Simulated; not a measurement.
What DFT gives for TaGa$_{3}$

```xyz
4
Lattice="0.0000 3.7906 0.0000 3.7906 0.0000 0.0000 1.8953 1.8953 -4.3880" Properties=species:S:1:pos:R:3 pbc="T T T"
Ta    0.0000    0.0000    0.0000
Ga    1.8953    1.8953    0.0000
Ga    3.7906    1.8953   -2.1940
Ga    1.8953    3.7906   -2.1940
```

The numbers come from plane-wave PAW DFT: PBE, no spin polarisation, 420 eV, 10×10×10 Γ-centred k points, fermi-dirac occupations (width 0.1 eV). Nothing was relaxed.

**Question.** Describe some of the short contacts.

**Answer.** Ta–Ga at 2.68 Å: least valence density 0.33 e/Å³ and ELF 0.41 there. Ga–Ga at 2.68 Å: least valence density 0.27 e/Å³ and ELF 0.44 there. These are pseudo-fields; inside the PAW spheres they differ from the all-electron ones.

**Question.** What is the formation energy?

**Answer.** -0.16 eV an atom against the elements' usual phases (free molecules for gases, crystals otherwise, with no correction for O₂ or N₂), so it is bound against them; other compounds may still compete. Relaxing would lower it.

**Question.** Is the cell too large or too small?

**Answer.** The pressure is 2.6 GPa (compression positive), so with the atoms held at these fractions the cell would first expand. The principal stresses 0.8, 3.4, 3.4 GPa differ, so its shape would change too.

**Question.** Is there a gap?

**Answer.** It is a metal, with about 0.65 states/eV a cell as the mean within 0.25 eV of the Fermi level, mostly Ta d (73 %) and Ga p (18 %).

Origin: a database entry at a rescaled volume.

Cost: the run behind this (4 atoms in its input) needed 50 s of wall time on one thread (processor not recorded). The program was a development build.
